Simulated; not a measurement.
A 12-atom cell of TeO₂ (P4_12_12) from a materials database, relaxed with r2SCAN in a PAW code. It is tetragonal, P4_12_12 (No. 92); conventional cell a = 4.844 Å, c = 7.704 Å, 15.07 Å³ an atom. Around Te lie 4 O at 1.88–2.13 Å; around O lie 2 Te at 1.88–2.13 Å.

The axes x, y and z are those of this cell:
```xyz
12
Lattice="4.8445 0.0000 0.0000 0.0000 4.8445 0.0000 0.0000 0.0000 7.7039" Properties=species:S:1:pos:R:3 pbc="T T T"
Te    4.6996    4.6996    3.8520
Te    2.5672    2.2773    5.7780
Te    2.2773    2.5672    1.9260
Te    0.1449    0.1449    0.0000
O     3.5756    4.1715    2.4344
O     1.2689    0.6730    6.2864
O     4.1715    3.5756    5.2695
O     1.7493    3.6911    0.5085
O     0.6730    1.2689    1.4175
O     1.1534    3.0952    3.3435
O     3.6911    1.7493    7.1955
O     3.0952    1.1534    4.3604
```

Unstrained: PBE gives an indirect gap of 3.039 eV, from Γ–X (0.70 of the way from Γ) to Γ–M (0.50 of the way from Γ); the least direct gap is 3.116 eV at Γ–M (0.50 of the way from Γ). r2SCAN gives an indirect gap of 3.431 eV, from Γ–X (0.70 of the way from Γ) to Γ–M (0.50 of the way from Γ); the least direct gap is 3.504 eV at Γ–M (0.50 of the way from Γ). The HSE06 gap is indirect, 4.160 eV (Γ–X (0.70 of the way from Γ) to Γ–M (0.50 of the way from Γ)), below the direct gap of 4.223 eV at Γ–M (0.50 of the way from Γ). Meshes: PBE 6×6×4, r2SCAN 6×6×4, HSE06 4×4×2. Strains are changes of length per length. After each strain the atoms were relaxed again with r2SCAN within the symmetry that the strain leaves, so tilts or polar shifts that break it weren't tested; points keep the names that they have in the unstrained zone. The values are computed, spin-unpolarised, and not measurements.

Question: Estimate what isotropic -1.0 % on every length does to the gap.

Answer: PBE: the gap goes from 3.039 to 3.060 eV (+0.021 eV); the edges go from Γ–X (0.70) → Γ–M (0.50) to (-0.005, 0.370, 0) → Γ–M (0.51). r2SCAN: the gap goes from 3.431 to 3.458 eV (+0.027 eV); the edges go from Γ–X (0.70) → Γ–M (0.50) to (-0.005, 0.370, 0) → Γ–M (0.51). HSE06: the gap goes from 4.160 to 4.190 eV (+0.030 eV); the edges go from Γ–X (0.70) → Γ–M (0.50) to (-0.005, 0.370, 0) → Γ–M (0.51). The r2SCAN energy rises by 1.8 meV an atom.

Question: Apply isotropic +3.0 % on every length. How far does the gap move, against the unstrained cell?

Answer: PBE: the gap goes from 3.039 to 2.965 eV (-0.074 eV); the edges go from Γ–X (0.70) → Γ–M (0.50) to Γ–X (0.52) → Γ–M (0.49). r2SCAN: the gap goes from 3.431 to 3.335 eV (-0.096 eV); the edges go from Γ–X (0.70) → Γ–M (0.50) to Γ–X (0.52) → Γ–M (0.49). The r2SCAN energy rises by 12.3 meV an atom.

Question: Estimate what isotropic +2.0 % on every length does to the gap.

Answer: PBE: the gap goes from 3.039 to 2.990 eV (-0.049 eV); the edges go from Γ–X (0.70) → Γ–M (0.50) to Γ–X (0.60) → Γ–M (0.49). r2SCAN: the gap goes from 3.431 to 3.369 eV (-0.062 eV); the edges go from Γ–X (0.70) → Γ–M (0.50) to Γ–X (0.60) → Γ–M (0.49). The r2SCAN energy rises by 5.9 meV an atom.

Question: Estimate what isotropic -2.0 % on every length does to the gap.

Answer: PBE: the gap goes from 3.039 to 3.077 eV (+0.038 eV); the edges go from Γ–X (0.70) → Γ–M (0.50) to (-0.094, 0.391, 0) → Γ–M (0.51). r2SCAN: the gap goes from 3.431 to 3.482 eV (+0.051 eV); the edges go from Γ–X (0.70) → Γ–M (0.50) to (-0.094, 0.391, 0) → Γ–M (0.51). HSE06: the gap goes from 4.160 to 4.219 eV (+0.059 eV); the edges go from Γ–X (0.70) → Γ–M (0.50) to (-0.094, 0.391, 0) → Γ–M (0.51). The r2SCAN energy rises by 7.8 meV an atom.

Question: Estimate what isotropic +1.0 % on every length does to the gap.

Answer: PBE: the gap goes from 3.039 to 3.014 eV (-0.025 eV); the edges go from Γ–X (0.70) → Γ–M (0.50) to Γ–X (0.66) → Γ–M (0.50). r2SCAN: the gap goes from 3.431 to 3.400 eV (-0.031 eV); the edges go from Γ–X (0.70) → Γ–M (0.50) to Γ–X (0.66) → Γ–M (0.50). HSE06: the gap goes from 4.160 to 4.125 eV (-0.035 eV); the edges go from Γ–X (0.70) → Γ–M (0.50) to Γ–X (0.66) → Γ–M (0.50). The r2SCAN energy rises by 1.6 meV an atom.

Question: Estimate what isotropic -3.0 % on every length does to the gap.

Answer: PBE: the gap goes from 3.039 to 3.083 eV (+0.044 eV); the edges go from Γ–X (0.70) → Γ–M (0.50) to (0.146, 0.417, 0) → Γ–M (0.52). r2SCAN: the gap goes from 3.431 to 3.496 eV (+0.065 eV); the edges go from Γ–X (0.70) → Γ–M (0.50) to (0.146, 0.417, 0) → Γ–M (0.52). HSE06: the gap goes from 4.160 to 4.238 eV (+0.078 eV); the edges go from Γ–X (0.70) → Γ–M (0.50) to (0.146, 0.417, 0) → Γ–M (0.52). The r2SCAN energy rises by 18.6 meV an atom.

No spin-orbit coupling is included; it can move band edges with weight on the heavy atoms by tenths of an eV.

Where an edge lies off the special points, it is a point of the mesh or the k point where a search put PBE's edge or least direct gap, reused for the other functionals, whose own edges may lie a little apart.

Coordinates of k points refer to the reciprocal vectors of the primitive cell of the runs.

The meshes of the hybrids are coarse, so their gaps aren't converged to the digits shown.

Wall-clock times with 12 atoms in the input: PBE single point (7 runs), 4.7 to 18 s each; r2SCAN single point (7 runs), 5.3 to 44 s each; HSE06 single point (5 runs), 45 to 82 s each. They ran on one NVIDIA H100 GPU, with 2 threads of AMD EPYC 7R13 (Zen 3). This isn't a like-for-like benchmark. The hosts were shared with other jobs. The program was a development build.
